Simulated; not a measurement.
A crystal relaxed with r2SCAN+rVV10 has space group P4/mmm (No. 123) and a = 3.836 Å, c = 9.123 Å.

```
atom  site       x       y       z
  Lu    1a  0.0000  0.0000  0.0000
  Bi    2h  0.5000  0.5000  0.7309
  Br    1b  0.0000  0.0000  0.5000
  Xx    4i  0.5000  0.0000  0.8534
```

r2SCAN gives an indirect gap of 1.85 eV, from R to Γ; the least direct gap is 2.15 eV at Γ. With HSE06 the valence top lies at R and the conduction bottom at Γ, 2.33 eV higher; the smallest vertical gap, at Γ, is 2.79 eV. PBE gives an indirect gap of 1.41 eV, from R to Γ; the least direct gap is 1.72 eV at Γ. Meshes: r2SCAN 6×6×4, HSE06 4×4×2, PBE 6×6×4. r2SCAN's ε∞ is 5.7 along x and y, 5.0 along z.

Task: Which element is Xx?
A. O
B. Se
C. S
D. Te

Result: A. Xx is O: LuBi2O4Br (started from an entry of an open crystallographic database). Around Lu lie 8 O at 2.34 Å; around Bi lie 4 O at 2.22 Å and 4 Br at 3.43 Å; around Br lie 8 Bi at 3.43 Å; around O lie 2 Bi at 2.22 Å and 2 Lu at 2.34 Å.

The values are computed, spin-unpolarised, and not measurements.

Spin-orbit coupling is left out; in compounds of Pb, Bi, Tl or Hg it can lower a gap by up to about 1 eV, split its edges or invert the bands.

The meshes of the hybrids are coarse, so their gaps aren't converged to the digits shown.

Cost: 7 timed runs behind this (inputs of 8 atoms) needed 10 s to 2.7 min of wall time each (median 70 s), on 2 threads of AMD EPYC 7R13 (Zen 3), plus one NVIDIA H100 GPU for 2 of the runs. Of these: PBE band structure, 10 s on 2 threads; r2SCAN+rVV10 relaxation, 71 s on 2 threads. This isn't a like-for-like benchmark. The hosts were shared with other jobs. The program was a development build.
